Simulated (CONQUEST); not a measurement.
Crystal: BaCd2P2.

```
Ba Cd P
1.0
     4.43720    0.00000    0.00000
     0.00000    7.61485    0.00000
     0.00000    0.00000    7.68546
Ba Cd P
2 4 4
Direct
  0.00000 0.00000 0.00000
  0.50000 0.00000 0.50000
  0.00000 0.63031 0.66667
  0.50000 0.63031 0.16667
  0.00000 0.36969 0.33333
  0.50000 0.36969 0.83333
  0.00000 0.26843 0.66667
  0.50000 0.26843 0.16667
  0.00000 0.73157 0.33333
  0.50000 0.73157 0.83333
```

The cell comes from a database or a generator and needn't be the stable form of this composition.

```yaml
Program: CONQUEST 1.3
Task: single point
Functional: PBE
Potentials_or_basis: PseudoDojo NC PBE, DZP, grid cutoff 120 Ha
k_mesh: 6 × 4 × 4
Occupations: fermi-dirac, width 0.05 eV
Spin: no spin polarisation
```

On this cell: pressure 1.3 GPa; largest force 0.183 eV/Å; band gap on the k mesh 0.70 eV.

The same run follows on a disturbed copy (atoms moved at random, drawn with an rms of 0.05 Å):

```xyz
10
Lattice="4.4372 0.0000 0.0000 0.0000 7.6149 0.0000 0.0000 0.0000 7.6855" Properties=species:S:1:pos:R:3 pbc="T T T"
Ba    0.0408    7.6010    7.6562
Ba    2.2594    7.6010    3.8134
Cd    0.0130    4.7985    5.1733
Cd    2.2316    4.7985    1.3306
Cd    2.1952    2.8029    6.3446
Cd    4.4138    2.8029    2.5019
P     2.1739    2.0442    1.2646
P     4.3925    2.0442    5.1074
P     2.2097    5.5536    6.3894
P     4.4283    5.5536    2.5467
```

Question: What does the disturbed cell give?

Answer: The energy moves by +5.4 meV/atom; pressure 1.4 GPa; largest force 0.368 eV/Å; band gap on the k mesh 0.65 eV.

Forces in eV/Å, atoms in the order of the input:
```
Ba  -0.169  0.021  0.046
Ba  -0.169  0.021  0.046
Cd  -0.132  0.042 -0.312
Cd  -0.132  0.042 -0.312
Cd  -0.024 -0.099  0.231
Cd  -0.024 -0.099  0.231
P    0.180 -0.227 -0.186
P    0.180 -0.227 -0.186
P    0.150  0.253  0.221
P    0.150  0.253  0.221
```

Stress tensor (GPa, compression positive):
```
1.90 0.07 0.05
0.07 1.40 0.29
0.05 0.29 0.97
```

Caveats: the box holds several primitive cells, so bands are folded and the points are those of the box's own zone; spin-orbit coupling is left out, which moves the levels of the heavy elements; the basis of atomic orbitals isn't converged, which shifts pressures, moduli and gaps.

A k mesh can miss the band edges.

Run times: of two timed runs behind this (PBE single point), the shorter took 2.5 min of wall time and the longer 3.2 min, on one thread of Intel Xeon Platinum 8559C (Emerald Rapids). Launch command: `Conquest`. The hosts were shared, so the times are rough.
